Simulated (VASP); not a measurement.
Runs of VASP 6.6.1 on MgSe. It takes space group F-43m (No. 216, cubic). Conventional cell: a = 5.553 Å, b = 5.553 Å, c = 5.553 Å, α = 90.00°, β = 90.00°, γ = 90.00°. Around Mg (site symmetry -43m) lie 4 Se at 2.40 Å. Se (site symmetry -43m) has 4 Mg at 2.40 Å as nearest neighbours. The cell comes from a database or a generator and needn't be the stable form of this composition.

```csv
task,cell,cutoff (eV),smearing,target pressure,gap on the mesh (eV),pressure (GPa)
single point,"F-43m, 21.4 Å³/atom",520,gaussian 0.01 eV,-,3.00,(a)
relaxation of cell and atoms,relaxed to 12 GPa,600,gaussian 0.01 eV,12 GPa,3.00,12.0
relaxation of cell and atoms,relaxed,600,gaussian 0.02 eV,-,2.58,0.0
single point,"F-43m, 25.3 Å³/atom",520,gaussian 0.02 eV,-,2.57,-0.1
```

Alike in all rows: level LDA; potentials or basis VASP PAW LDA potentials, release 64 (Mg, Se); no spin polarisation; k mesh 8 × 8 × 8.

Estimate the missing entries.

(a) 11.9.

Caveats: the cell is relaxed towards a set pressure, so the enthalpy falls and the energy may rise (some runs); the volume moved by over 15 % at a fixed basis, so the end points are rough (some runs).

A k mesh can miss the band edges, and the runs leave out spin-orbit coupling on Se.

Wall-clock times with 2 atoms in the input: LDA single point (2 runs), 7.2 to 9.1 s each; LDA cell relaxation (2 runs), 22 to 29 s each. They ran on one MPI rank of Intel Xeon Platinum 8559C (Emerald Rapids). Launch command: `mpirun -np 1 vasp_std > vasp.out`. The times give a sense of scale, and aren't a controlled comparison. The hosts were shared with other jobs.
